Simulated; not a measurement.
# ZnPd: course of a relaxation

Level of theory: DFT PBE, scalar-relativistic, plane waves, PAW. Settings: 420 eV cutoff, 14×14×12 k-mesh, Gaussian smearing of 0.10 eV, no spin polarisation.

What was changed: relaxed at 12 GPa.

Other phases may be more stable at this pressure.

Command:

```bash
dft run input.yaml --threads 1 --pin off --max-ram 1331MiB --backend cpu --events-out ev --progress --plain --runs-dir out
```

Input:

```yaml
crystal:
  lattice:
    - [2.8318971141, 0.0, 0.0]
    - [0.0, 2.8318971141, 0.0]
    - [0.0, 0.0, 3.3422992764]
  atoms:
    - { symbol: Zn, position: [0.5, 0.5, 0.5] }
    - { symbol: Pd, position: [0.0, 0.0, 0.0] }
basis:
  ecutwfc: 420
kpoints:
  mp_grid: { grid: [14, 14, 12] }
hamiltonian:
  xc: pbe
scf:
  occupations: { method: gaussian, width: 0.1 }
output:
  forces: true
  stress: true
  eigenvalues: true
relax:
  adjacent_minimum: "off"
  f_tol: 0.008
  max_steps: 50
  cell: { stress_tol: 0.08, p_target: 12.0 }
```

F is the free energy. Steps run on the plane waves of an earlier cell, but the last one, and at times one on the way, on a freshly chosen basis, so a repeated geometry can differ a little in energy. The relaxation lowers the enthalpy F + PV at the target pressure, so F itself can rise.

Steps:

| step | F − F(1) (eV) | largest force component (eV/Å) | V (Å³/atom) | P (GPa) |
| --- | --- | --- | --- | --- |
| 1 | 0.0000 | 0.000 | 13.402 | 12.59 |
| 2 | -0.0075 | 0.000 | 13.451 | 11.85 |
| 3 | -0.0064 | 0.000 | 13.443 | 11.95 |
| 4 | -0.0058 | 0.000 | 13.440 | 12.00 |
| 5 | -0.0059 | 0.000 | 13.440 | 12.00 |

Relaxed structure:

```cif
data_structure
_symmetry_space_group_name_H-M 'P 1'
_symmetry_Int_Tables_number 1
_cell_length_a 2.8396
_cell_length_b 2.8396
_cell_length_c 3.3335
_cell_angle_alpha 90.000
_cell_angle_beta 90.000
_cell_angle_gamma 90.000
_cell_volume 26.88
loop_
_atom_site_label
_atom_site_type_symbol
_atom_site_fract_x
_atom_site_fract_y
_atom_site_fract_z
_atom_site_occupancy
Zn1 Zn 0.50000 0.50000 0.50000 1
Pd1 Pd 0.00000 0.00000 0.00000 1
```

Symmetry: P4/mmm, No. 123, tetragonal system. The conventional cell has a = 2.840 Å, b = 2.840 Å, c = 3.334 Å, α = 90.00°, β = 90.00°, γ = 90.00°. Around Zn (site symmetry 4/mmm) lie 8 Pd at 2.61 Å and 4 Zn at 2.84 Å. Around Pd (site symmetry 4/mmm) lie 8 Zn at 2.61 Å and 4 Pd at 2.84 Å.

The run converged. The run took about 40 core-seconds.